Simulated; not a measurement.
# ZnSnO3: the cost of one run

Computed with an electronic-structure code (DFT LDA, scalar-relativistic, plane waves, PAW, unless a step's input says otherwise).

2 further runs of the same task are left out: 2 that didn't finish.

## 1. Starting point

Symmetry: R-3, No. 148, trigonal system. Conventional cell: a = 5.379 Å, b = 5.379 Å, c = 14.295 Å, α = 90.00°, β = 90.00°, γ = 120.00°. Around Zn (site symmetry 3) lie 6 O at 2.06 to 2.34 Å. Sn (site symmetry 3) is surrounded by 6 O at 2.07 to 2.15 Å. O (site symmetry 1) is surrounded by 2 Zn at 2.06 to 2.34 Å and 2 Sn at 2.07 to 2.15 Å.

Coordinates:

```
CELL_PARAMETERS angstrom
2.68951 1.55279 4.76490
-2.68951 1.55279 4.76490
0.00000 -3.10558 4.76490
ATOMIC_POSITIONS crystal
Zn 0.36546 0.36546 0.36546
Zn 0.63454 0.63454 0.63454
Sn 0.14996 0.14996 0.14996
Sn 0.85004 0.85004 0.85004
O 0.04999 0.44576 0.75985
O 0.75985 0.04999 0.44576
O 0.44576 0.75985 0.04999
O 0.95001 0.55424 0.24015
O 0.55424 0.24015 0.95001
O 0.24015 0.95001 0.55424
```

Source of the structure: the Materials Project (structure only).

(A quick probe on a coarse mesh, which set the mesh and smearing, is not shown.)

## 3. Coarse relaxation

input.yaml

```yaml
crystal:
  lattice:
    - [2.6895127875, 1.5527909318, 4.7649044127]
    - [-2.6895127875, 1.5527909318, 4.7649044127]
    - [0.0, -3.1055818637, 4.7649044127]
  atoms:
    - { symbol: Zn, position: [0.365462, 0.365462, 0.365462] }
    - { symbol: Zn, position: [0.634538, 0.634538, 0.634538] }
    - { symbol: Sn, position: [0.149962, 0.149962, 0.149962] }
    - { symbol: Sn, position: [0.850038, 0.850038, 0.850038] }
    - { symbol: O, position: [0.049987, 0.445762, 0.759846] }
    - { symbol: O, position: [0.759846, 0.049987, 0.445762] }
    - { symbol: O, position: [0.445762, 0.759846, 0.049987] }
    - { symbol: O, position: [0.950013, 0.554238, 0.240154] }
    - { symbol: O, position: [0.554238, 0.240154, 0.950013] }
    - { symbol: O, position: [0.240154, 0.950013, 0.554238] }
basis:
  ecutwfc: 420
kpoints:
  mp_grid: { grid: [6, 6, 6] }
hamiltonian:
  xc: lda
  pseudopotentials: { kind: paw }
scf:
  occupations: { method: gaussian, width: 0.1 }
output:
  forces: true
  stress: true
  eigenvalues: true
relax:
  adjacent_minimum: "off"
  f_tol: 0.05
  max_steps: 80
  cell: { stress_tol: 0.5 }
```

The run is started by

```bash
$ dft run input.yaml --threads 4 --pin off --max-ram 8192MiB --backend cpu --events-out ev --progress --plain --runs-dir out
```

Q: Estimate wall time and peak memory on 4 threads of Arm Neoverse N1, shared host.

About 57 s, with a peak of 0.59 GiB.
